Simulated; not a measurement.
SiH3Cl on a (100) slab of HfN (Fm-3m (No. 225)), 3 planes, outer planes HfN (top) and HfN (bottom), 1 a cell of 40.8 Å², relaxed and still whole (its atoms last):

```yaml
crystal:
  lattice:
    - [6.38781, 0.00000, 0.00000]
    - [0.00000, 6.38781, 0.00000]
    - [0.00000, 0.00000, 25.10087]
  atoms:
    - { symbol: Hf, position: [0.25000, 0.25000, 0.31871] }
    - { symbol: Hf, position: [0.25000, 0.75000, 0.31871] }
    - { symbol: Hf, position: [0.75000, 0.25000, 0.31871] }
    - { symbol: Hf, position: [0.75000, 0.75000, 0.31871] }
    - { symbol: N, position: [0.50000, 0.50000, 0.31871] }
    - { symbol: N, position: [0.50000, 0.00000, 0.31871] }
    - { symbol: N, position: [0.00000, 0.50000, 0.31871] }
    - { symbol: N, position: [0.00000, 0.00000, 0.31871] }
    - { symbol: Hf, position: [0.50000, 0.49978, 0.40786] }
    - { symbol: Hf, position: [0.50000, 0.00025, 0.40786] }
    - { symbol: Hf, position: [0.00000, 0.49979, 0.40792] }
    - { symbol: Hf, position: [0.00000, 0.00023, 0.40792] }
    - { symbol: N, position: [0.74994, 0.75001, 0.40568] }
    - { symbol: N, position: [0.75002, 0.25001, 0.40563] }
    - { symbol: N, position: [0.25006, 0.75001, 0.40568] }
    - { symbol: N, position: [0.24999, 0.25001, 0.40563] }
    - { symbol: Hf, position: [0.75017, 0.75002, 0.49296] }
    - { symbol: Hf, position: [0.75021, 0.25003, 0.49310] }
    - { symbol: Hf, position: [0.24984, 0.75002, 0.49297] }
    - { symbol: Hf, position: [0.24980, 0.25003, 0.49310] }
    - { symbol: N, position: [0.00000, 0.00001, 0.50161] }
    - { symbol: N, position: [0.00000, 0.50004, 0.50162] }
    - { symbol: N, position: [0.50000, 0.99949, 0.50075] }
    - { symbol: N, position: [0.50000, 0.50053, 0.50078] }
    - { symbol: Si, position: [0.49983, 0.24948, 0.70213] }
    - { symbol: Cl, position: [0.49992, 0.24768, 0.61916] }
    - { symbol: H, position: [0.31416, 0.12935, 0.72088] }
    - { symbol: H, position: [0.48844, 0.47051, 0.72078] }
    - { symbol: H, position: [0.69700, 0.14916, 0.72083] }
```

Method: DFT PBE+D3(BJ), scalar-relativistic, plane waves, PAW. Cutoff 420 eV; k points 3×3×1 on the computed 29-atom cell (Γ-centred); Gaussian smearing, width 0.10 eV; no spin polarisation. The cell repeats along c with a dipole correction in the vacuum.

It binds with 0.27 eV a molecule against the clean slab and the free molecule (no zero-point or thermal terms); its shortest contact is Cl–N 3.37 Å. Take first-order desorption with no barrier to adsorption, no reaction on the face and an assumed prefactor of 10^13 s⁻¹.

**Question.** How long does a molecule stay at 573 K?

**Answer.** τ = ν⁻¹·exp(E/k_BT) with k_BT = 0.0494 eV: E/k_BT = 5.5, so τ ≈ 2×10^-11 s. At about one hit a site a second (10⁻⁶ mbar) the coverage is near τ × 1 s⁻¹, so a layer needs more than atmospheric pressure.

**Question.** Where does its peak lie in a desorption experiment heated at 1 K/s?

**Answer.** The peak obeys E/(k_B·T_p²) = (ν/β)·exp(−E/k_BT_p). Solving gives T_p ≈ 101 K (E/k_BT_p = 31.1). An error of 0.1 eV in E moves it by about 37 K, and larger molecules have larger prefactors, which lowers it.

**Question.** Another start (flat) ends as Cl + SiH3 with E_ads = -1.85 eV (negative is bound). What does this add?

**Answer.** The reacted state lies 1.58 eV below the whole molecule, and a relaxation reached it with no barrier from that start. The whole molecule may then be a precursor, and τ and T_p above hold only if it doesn't react first.

Wall times, where recorded: PBE+D3(BJ) cell relaxation (2 atoms), 4.2 s; PBE+D3(BJ) single point (3 runs, 5 to 29 atoms), 2.9 to 49 s each; PBE+D3(BJ) relaxation (4 runs, 5 to 29 atoms), 32 s to 44 min each. They ran on 4 threads of various AMD EPYC and Arm Neoverse processors. Launch command of the longest: `dft run input.yaml --threads 4 --pin off --max-ram 10240MiB --backend cpu --events-out ev --progress --plain --runs-dir out`. The times give a sense of scale, and aren't a controlled comparison. The hosts were shared, so the times are rough. The program was a development build.
